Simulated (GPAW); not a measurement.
**HfC: relaxation of cell and atoms with PBEsol+D3**

Crystal: HfC.

```
CELL_PARAMETERS angstrom
0.00000 2.32500 2.32500
2.32500 0.00000 2.32500
2.32500 2.32500 0.00000
ATOMIC_POSITIONS crystal
Hf 0.50000 0.50000 0.50000
C 0.00000 0.00000 0.00000
```

```json
{"Program": "GPAW 26.7.0", "Task": "relaxation of cell and atoms", "Functional": "PBEsol", "Dispersion": "D3", "Potentials or basis": "PAW data sets generated in the run's folder for this functional", "Cutoff": "800 eV", "Basis": "pw", "k mesh": "10 × 10 × 10", "Occupations": "fermi-dirac, width 0.05 eV", "Spin": "no spin polarisation", "Maxiter": "150", "Optimizer": "BFGS", "Fmax": "0.02 eV/Å", "Max steps": "60", "Convergence": "density=1e-05 forces=0.0001"}
```

The relaxed volume is 12.12 Å³/atom. The relaxed cell is a = 3.249 Å, b = 3.249 Å, c = 3.249 Å, α = 60.00°, β = 60.00°, γ = 60.00° and the space group after relaxing (to 0.05 Å) is Fm-3m (No. 225). The energy gained by relaxing is 11.6 meV/atom, the ionic steps are 3 and the pressure after relaxing is 0.2 GPa. The band gap on the k mesh is none (metal or under the smearing width) and the dispersion energy per atom is -0.228 eV.

Step by step:
| step | energy change (eV) | largest force (eV/Å) | pressure (GPa) | volume (Å³) |
| --- | --- | --- | --- | --- |
| 1 | 0.0000 | 0.0000 | -8.62 | 25.14 |
| 2 | -0.0153 | 0.0000 | -5.24 | 24.77 |
| 3 | -0.0231 | 0.0000 | 0.20 | 24.24 |

Final structure:
```yaml
crystal:
  lattice:
    - [0.00000, 2.29715, 2.29715]
    - [2.29715, 0.00000, 2.29715]
    - [2.29715, 2.29715, 0.00000]
  atoms:
    - { symbol: Hf, position: [0.50000, 0.50000, 0.50000] }
    - { symbol: C, position: [0.00000, 0.00000, 0.00000] }
```

Levels at points of the mesh, in eV from the Fermi level:
```
           k point  band 5  band 6  band 7  band 8  band 9  band 10  band 11  band 12
(0.00, 0.00, 0.00)  -12.48    1.04    1.04    1.04    1.32     1.32     1.32     3.44
(0.50, 0.50, 0.00)  -10.55   -2.60   -1.98   -0.07   -0.07     5.46     6.95     6.95
(0.50, 0.50, 0.50)   -8.49   -6.35   -3.14   -3.14    5.45     5.45     5.96     6.71
```

Wall time 89 s on 1 thread of Intel(R) Xeon(R) Platinum 8375C CPU @ 2.90GHz (Ice Lake), with other jobs on the host, peak memory 0.22 GiB.

Caveat: the real-space grid changes only in steps as the cell moves; pairwise dispersion overbinds metals, which lowers pressure and volume. The run has no spin-orbit coupling, so splittings on Hf are missing.
